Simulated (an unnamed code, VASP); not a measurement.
## One calculation of Ag2O, two programs

The input INCAR:

```
SYSTEM = Ag2O
PREC = Accurate
ENCUT = 520
EDIFF = 1E-8
ISMEAR = -1
SIGMA = 0.02
LREAL = .FALSE.
LASPH = .TRUE.
NELM = 100
ALGO = Fast
ISIF = 2
LWAVE = .FALSE.
LCHARG = .FALSE.
GGA = PE
LEFG = .TRUE.
NBANDS = 21
```

Contents of KPOINTS:

```
regular mesh
0
G
  10 10 6
  0 0 0
```

Contents of POSCAR:

```
Ag2O
1.0
    3.0719999825      0.0000000000      0.0000000000
   -1.5359999912      2.6604300253      0.0000000000
    0.0000000000      0.0000000000      4.9410000000
Ag O
2 1
Direct
    0.3333333333      0.6666666667      0.2500000000
    0.6666666667      0.3333333333      0.7500000000
    0.0000000000      0.0000000000      0.0000000000
```

Input for the unnamed code:

```yaml
crystal:
  lattice:
    - [3.0719999825, 0.0, 0.0]
    - [-1.5359999912, 2.6604300253, 0.0]
    - [0.0, 0.0, 4.941]
  atoms:
    - { symbol: Ag, position: [0.3333333333, 0.6666666667, 0.25] }
    - { symbol: Ag, position: [0.6666666667, 0.3333333333, 0.75] }
    - { symbol: O, position: [0.0, 0.0, 0.0] }
kpoints:
  mp_grid: { grid: [10, 10, 6] }
  band_path:
    path:
      - [0.0, 0.0, 0.0]
      - [0.5, 0.0, 0.0]
      - [0.3333333333, 0.3333333333, 0.0]
      - [0.0, 0.0, 0.0]
      - [0.0, 0.0, 0.5]
      - [0.5, 0.0, 0.5]
      - [0.3333333333, 0.3333333333, 0.5]
      - [0.0, 0.0, 0.5]
      - [0.5, 0.0, 0.5]
    npoints: 8
scf:
  occupations: { method: fermi_dirac, width: 0.02 }
hamiltonian:
  xc: pbe
  pseudopotentials: { kind: paw }
output:
  forces: true
  stress: true
  eigenvalues: true
  efg: { contact_densities: true }
  populations: true
  bader: true
  dos: { projected: true, de: 0.2, e_range: [-14, 8] }
```

Alike in both runs: task electric field gradients; functional PBE; k mesh 10 × 10 × 6; occupations fermi-dirac, width 0.02 eV; no spin polarisation.

```csv
,VASP,unnamed code
version,VASP 6.6.1,unnamed code
potentials or method,"VASP PAW PBE potentials, release 64 (Ag, O)","PAW with the unnamed code's default frozen-core files, scalar-relativistic"
plane-wave cutoff (eV),520,420
valence electrons in the cell,28,44
```

VASP gave:

```
pressure (GPa)                                                 : 24.2
largest component of the traceless stress (GPa)                : 1.11
rms of the force components (eV/Å)                             : 1.626
Vzz of the field gradient on the site that differs most (V/Å²) : 14.0
```

**Question.** Which values does the unnamed code return?

**Answer.** Pressure (GPa): 24.5; largest component of the traceless stress (GPa): 1.07; rms of the force components (eV/Å): 1.633; Vzz of the field gradient on the site that differs most (V/Å²): 14.5.

Atom by atom the forces differ by 0.006 eV/Å (rms over components). The two sets of potentials don't hold the same shells in valence. The unnamed code warned: «gradients_without_spin_orbit».

Caveats: so large a pressure means that the cell lies far from this level's equilibrium, or that cutoff or potentials fall short (VASP); the cell's inner coordinates are idealised or old, which leaves forces on the atoms.
